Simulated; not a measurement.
## AgPt: course of a relaxation

Level of theory: DFT PBE, scalar-relativistic, plane waves, PAW. Settings: 420 eV cutoff, 18×18×18 k-mesh, Gaussian smearing of 0.10 eV, no spin polarisation.

What was changed: relaxed at 5 GPa.

Spin–orbit coupling is left out, which can shift energies with elements as heavy as these.

Other phases may be more stable at this pressure.

Input:

```yaml
crystal:
  lattice:
    - [1.3941328387, 0.8049029697, 4.7380551737]
    - [-1.3941328387, 0.8049029697, 4.7380551737]
    - [0.0, -1.6098059394, 4.7380551737]
  atoms:
    - { symbol: Ag, position: [0.0, 0.0, 0.0] }
    - { symbol: Pt, position: [0.5, 0.5, 0.5] }
basis:
  ecutwfc: 420
kpoints:
  mp_grid: { grid: [18, 18, 18] }
hamiltonian:
  xc: pbe
scf:
  occupations: { method: gaussian, width: 0.1 }
output:
  forces: true
  stress: true
  eigenvalues: true
relax:
  adjacent_minimum: "off"
  f_tol: 0.008
  max_steps: 50
  cell: { stress_tol: 0.08, p_target: 5.0 }
```

F is the free energy. Steps run on the plane waves of an earlier cell, but the last one, and at times one on the way, on a freshly chosen basis, so a repeated geometry can differ a little in energy. The relaxation lowers the enthalpy F + PV at the target pressure, so F itself can rise.

Steps:

```
step F − F(1) (eV) largest force component (eV/Å) V (Å³/atom) P (GPa)
   1         0.0000                           0.000       15.950     5.17
   2        -0.0018                           0.000       15.980     4.78
   3         0.0004                           0.000       15.944     5.19
   4        -0.0008                           0.000       15.962     5.00
   5        -0.0008                           0.000       15.962     5.00
```

Relaxed structure:

```
CELL_PARAMETERS angstrom
1.39552 0.80571 4.73194
-1.39552 0.80571 4.73194
0.00000 -1.61141 4.73194
ATOMIC_POSITIONS crystal
Ag 0.00000 0.00000 0.00000
Pt 0.50000 0.50000 0.50000
```

The structure is trigonal, space group R-3m (No. 166). The conventional cell has a = 2.791 Å, b = 2.791 Å, c = 14.196 Å, α = 90.00°, β = 90.00°, γ = 120.00°. Ag (site symmetry -3m) has 6 Ag at 2.79 Å and 6 Pt at 2.86 Å as nearest neighbours. Around Pt (site symmetry -3m) lie 6 Pt at 2.79 Å and 6 Ag at 2.86 Å.

The run converged. The run took of the order of 100 core-seconds.